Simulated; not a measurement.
Li3As: ab initio molecular dynamics

All numbers below come from DFT PBE, scalar-relativistic, plane waves, PAW. The runs took a 420 eV cutoff, a shifted (0.5, 0.5, 0.5 steps) 2×2×2 mesh and Fermi–Dirac smearing (0.22 eV). The mesh is coarse. No spin polarisation.

16 atoms, starting at 1.10 times the perfect crystal's volume (space group P6_3/mmc, the cell as given, not relaxed at this level); constant energy, velocities drawn at 2600 K, fixed cell; 49 steps of 3 fs. The run is short and not equilibrated. The time step is on the long side.

First frame:

```yaml
crystal:
  lattice:
    - [-2.26431, -3.92189, 0.00000]
    - [-6.79292, 3.92189, 0.00000]
    - [0.00000, 0.00000, -8.06211]
  atoms:
    - { symbol: Li, position: [0.50000, 0.50000, 0.75000] }
    - { symbol: Li, position: [0.00000, 0.00000, 0.75000] }
    - { symbol: Li, position: [0.50000, 0.50000, 0.25000] }
    - { symbol: Li, position: [0.00000, 0.00000, 0.25000] }
    - { symbol: Li, position: [0.00000, 0.66667, 0.40300] }
    - { symbol: Li, position: [0.50000, 0.16667, 0.40300] }
    - { symbol: Li, position: [0.00000, 0.33333, 0.90300] }
    - { symbol: Li, position: [0.50000, 0.83333, 0.90300] }
    - { symbol: Li, position: [0.00000, 0.66667, 0.09700] }
    - { symbol: Li, position: [0.50000, 0.16667, 0.09700] }
    - { symbol: Li, position: [0.00000, 0.33333, 0.59700] }
    - { symbol: Li, position: [0.50000, 0.83333, 0.59700] }
    - { symbol: As, position: [0.00000, 0.66667, 0.75000] }
    - { symbol: As, position: [0.50000, 0.16667, 0.75000] }
    - { symbol: As, position: [0.00000, 0.33333, 0.25000] }
    - { symbol: As, position: [0.50000, 0.83333, 0.25000] }
```

```
Mean temperature over the second half                                                                                                                                                                                                                                                    : 1208 K
Mean pressure over the second half (kinetic part included)                                                                                                                                                                                                                               : 0.3 GPa
Mean potential energy above the perfect crystal (as given, at volume ratio 1; besides heat the difference comes from the volume, 10 % larger, and the crystal's own forces of up to 0.49 eV/Å and pressure of -0.6 GPa; its own run had another smearing, without effect beside its gap) : 190 meV/atom
Drift of the conserved energy over the run                                                                                                                                                                                                                                               : 0.8 meV/atom
Mean-square drift of As from first to last step (mean shift of all atoms removed)                                                                                                                                                                                                        : 0.22 Å²
Mean-square drift of Li from first to last step (mean shift of all atoms removed)                                                                                                                                                                                                        : 0.61 Å²
```

Along the run (potential energy from its first value; pressure with the kinetic part):

```tsv
t (fs)	T (K)	ΔE_pot (meV/atom)	P (GPa)
0.0	2600	0.0	-1.2
6.0	2505	11.4	-1.0
12.0	2021	70.5	-0.3
18.0	1358	151.7	0.6
24.0	958	200.6	1.1
30.0	1032	191.0	0.9
36.0	1309	156.8	0.5
42.0	1443	140.3	0.2
48.0	1307	157.1	0.2
54.0	992	195.7	0.4
60.0	746	226.0	0.6
66.0	775	222.3	0.4
72.0	1019	192.3	0.1
78.0	1261	162.8	-0.2
84.0	1392	147.0	-0.2
90.0	1420	143.7	0.0
96.0	1390	147.4	0.1
102.0	1339	153.6	0.2
108.0	1269	162.1	0.2
114.0	1165	174.8	0.3
120.0	1051	188.7	0.4
126.0	998	195.2	0.5
132.0	1039	190.0	0.6
138.0	1112	181.0	0.6
144.0	1119	180.1	0.8
```

Cost: 1 run of about 6.1 core-minutes (earlier runs that led there not counted), on AMD EPYC 7R43 (Zen 3) (shared hosts).